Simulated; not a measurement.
## AgI: strain and displacement

```xyz
2
Lattice="0.0000 3.2365 3.2365 3.2365 0.0000 3.2365 3.2365 3.2365 0.0000" Properties=species:S:1:pos:R:3 pbc="T T T"
Ag    0.0000    0.0000    0.0000
I     4.8548    4.8548    4.8548
```

Atoms are numbered in the order listed.

The conventional cell has a = 6.473 Å, b = 6.473 Å, c = 6.473 Å, α = 90.00°, β = 90.00°, γ = 90.00°. Ag (atom 1) is surrounded by 4 I at 2.80 Å. I (atom 2) has 4 Ag at 2.80 Å as nearest neighbours.

The cell is COD entry 9008829, as deposited and not checked against the literature; nothing was relaxed. It differs from other determinations.

Spin–orbit coupling is left out, though it moves levels of the heavy atoms by tenths of an eV or more.

These are results of DFT, PBE, all-electron LAPW, scalar-relativistic, not measurements.

Settings: a Γ-centred 7×7×7 k mesh, Fermi–Dirac smearing of 0.01 eV, basis error target 0.5 meV/atom, no spin polarisation.

The unchanged cell is at 2.25 GPa, so energy changes include a term −P ΔV where the volume moves.

x, y and z are the Cartesian axes of the cell as listed; fractional coordinates follow a strain, and an engineering shear is twice the off-diagonal strain component.

**Question.** One change gave: energy change -15 meV/atom; stress change (xx, yy, zz, yz, xz, xy) -2.53, -2.53, -2.27, 0.00, 0.00, 0.00 GPa, compression positive; gap on the k mesh 1.34 → 1.31 eV. Which change was it?
A. atom 1 (Ag) moved by (0.1414, 0.1414, 0.0000) Å
B. z strained by +1.5 % at fixed volume
C. x and y strained by +4 %, z held

**Answer.** C. For z strained by +1.5 % at fixed volume: energy change under 1 meV/atom; stress change (xx, yy, zz, yz, xz, xy) 0.03, 0.03, -0.08, 0.00, 0.00, 0.00 GPa, compression positive; gap on the k mesh 1.34 → 1.33 eV. For atom 1 (Ag) moved by (0.1414, 0.1414, 0.0000) Å: energy change +27 meV/atom; stress change (xx, yy, zz, yz, xz, xy) 0.45, 0.45, 0.75, -1.74, -1.74, 0.66 GPa, compression positive; change of the force on Ag1 (-0.400, -0.400, 0.233) eV/Å; gap on the k mesh 1.34 → 1.32 eV.

**Question.** What force constant does this one finite step give for Ag1 along its displacement (all its periodic images move with it)?

**Answer.** k = −ΔF·u/|u|² = 2.83 eV/Å², so the force pulls the atom back.

Time and hardware: 4 timed runs behind this (inputs of 2 atoms) needed 8.5 to 31 s of wall time each, on one thread of AMD EPYC 9R45 (Zen 5) or Intel Xeon Platinum 8259CL (Skylake/Cascade Lake). Launch command: `dft run input.yaml --threads 1 --pin off --max-ram 2048MiB --backend cpu --events-out ev --progress --plain --runs-dir out`. The hosts were shared with other jobs. The program was a development build.
